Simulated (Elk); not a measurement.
Tc in Elk: convergence with gmaxvr

Crystal: Tc.

```xyz
1
Lattice="0.0000 1.9500 1.9500 1.9500 0.0000 1.9500 1.9500 1.9500 0.0000" Properties=species:S:1:pos:R:3 pbc="T T T"
Tc    0.0000    0.0000    0.0000
```

This isn't the form of Tc at room conditions, which is hcp.

```yaml
Program: Elk 11.2.3 (patched build)
Task: convergence study
Functional: PBE
Potentials_or_basis: APW+lo
rgkmax: 8
k_mesh: 12 × 12 × 12
Occupations: fermi-dirac, width 0.05 eV
Spin: no spin polarisation
```

These are the settings of the first run; the series varies gmaxvr, with any setting tied to it.

Hardware: 2 threads of Arm Neoverse V1, with other jobs on the host.

```
gmaxvr  energy less the tightest run, at zero smearing (meV/atom)  SCF cycles  CPU time (s)  peak memory (GiB)
     8                                                       0.01          16            14               0.05
    10                                                       0.02          16            14               0.05
    12                                                       0.02          16            14               0.05
    14                                                       0.00          17            15               0.06
    16                                                       0.00          17            16               0.06
    20                                                       0.00          17            16               0.07
    24                                                       0.00          17            16               0.09
```

Against the tightest run, the energy stays within 1 meV/atom from 8 on. The tightest run that finished is the yardstick and may itself not be fully converged.
